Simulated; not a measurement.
The system is BAsO4.

```
O As B
1.0
    -2.22900    2.22900    3.39800
     2.22900   -2.22900    3.39800
     2.22900    2.22900   -3.39800
O As B
4 1 1
Direct
  0.70000 0.12000 0.10000
  0.02000 0.60000 0.90000
  0.88000 0.98000 0.58000
  0.40000 0.30000 0.42000
  0.00000 0.00000 0.00000
  0.75000 0.25000 0.50000
```

The cell isn't the ideal one: another cell of the same crystal, with 6 atoms.

Base run:

* Program: an electronic-structure code
* Functional: LDA
* Potentials or basis: built-in PAW
* Cutoff: 420 eV (not typed: the program's choice for these potentials)
* k mesh: 8 × 8 × 8
* Occupations: gaussian, width 0.05 eV
* Spin: no spin polarisation

Its results: band gap on the k mesh 5.04 eV, indirect (least direct gap 5.49 eV); pressure 0.6 GPa; largest force 1.640 eV/Å.

**Question.** The run is repeated on the same cell with these changes: functional from LDA to PBE; occupations from gaussian, width 0.05 eV to gaussian, width 0.1 eV. What comes out?

**Answer.** Band gap on the k mesh 5.22 eV, indirect (least direct gap 5.65 eV); pressure 10.0 GPa; largest force 1.911 eV/Å.

Caveats: forces of over 1 eV/Å show positions far from the minimum, so gaps and moduli don't describe the material at rest; the PAW data sets come from PBE, with cores solved anew for the run's functional, which leaves a small shift of forces and pressure (some runs).

A k mesh can miss the band edges.

Wall-clock times with 6 atoms in the input: LDA single point, 9.2 s; PBE single point, 9.6 s. They ran on 2 threads of Arm Neoverse V1. Launch command: `dft run input.yaml --threads 2 --pin off --max-ram 5632MiB --backend cpu --events-out ev --progress --plain --runs-dir out`. Each time covers all that its run computed. The hosts were shared, and the program was a development build.
